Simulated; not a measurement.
# Band structure of Li3Hg

```xyz
4
Lattice="0.0000 3.2805 3.2805 3.2805 0.0000 3.2805 3.2805 3.2805 0.0000" Properties=species:S:1:pos:R:3 pbc="T T T"
Li    1.6402    1.6402    1.6402
Li    4.9207    4.9207    4.9207
Li    3.2805    3.2805    3.2805
Hg    0.0000    0.0000    0.0000
```

Atom numbers follow the list: Li1, Li2, Li3, Hg4.

The cell comes from COD entry 1539517, which wasn't checked; take it as a given geometry. It is an old determination, and later ones may differ.

No spin–orbit coupling, which matters for the heavy atoms here.

Level of theory: DFT, LDA, all-electron LAPW, scalar-relativistic.

Numerical set-up: a Γ-centred 10×10×10 k mesh, Fermi–Dirac smearing of 0.08 eV, basis error target 0.5 meV/atom, no spin polarisation.

Points in fractions of the reciprocal vectors of this cell: Γ (0, 0, 0), X (0.5, 0, 0.5), U (0.625, 0.25, 0.625), K (0.375, 0.375, 0.75), L (0.5, 0.5, 0.5), W (0.5, 0.25, 0.75). The path runs Γ–X–U–K–Γ–L–W–X. Energies are in eV from the Fermi level; (×n) counts levels within 4 meV of each other, which need not be degenerate by symmetry.

Question: Is there a gap?

Answer: none: with an odd electron count and no spin polarisation the bands can't all be full, a metal in this set-up (in compounds, spin order or a distortion in a larger cell can open a gap).

Question: List the levels between -5 and 3 eV at the symmetry points.

Answer: 
Γ: none in this range
X: -4.58, -1.69, -0.32 (×2), 2.44
U: -4.66, -1.34, -1.22, 0.22
K: -4.66, -1.34, -1.22, 0.22
L: -2.33, 2.14 (×2)
W: -4.61, -1.07 (×2), -0.70

The run behind this (4 atoms in its input) took 13 s of wall time on one thread of Intel Xeon 6975P-C (Granite Rapids), with a peak memory of 0.39 GiB. Command: `dft run input.yaml --threads 1 --pin off --max-ram 4096MiB --backend cpu --events-out ev --progress --plain --runs-dir out`. The host was shared with other jobs. The program was a development build.
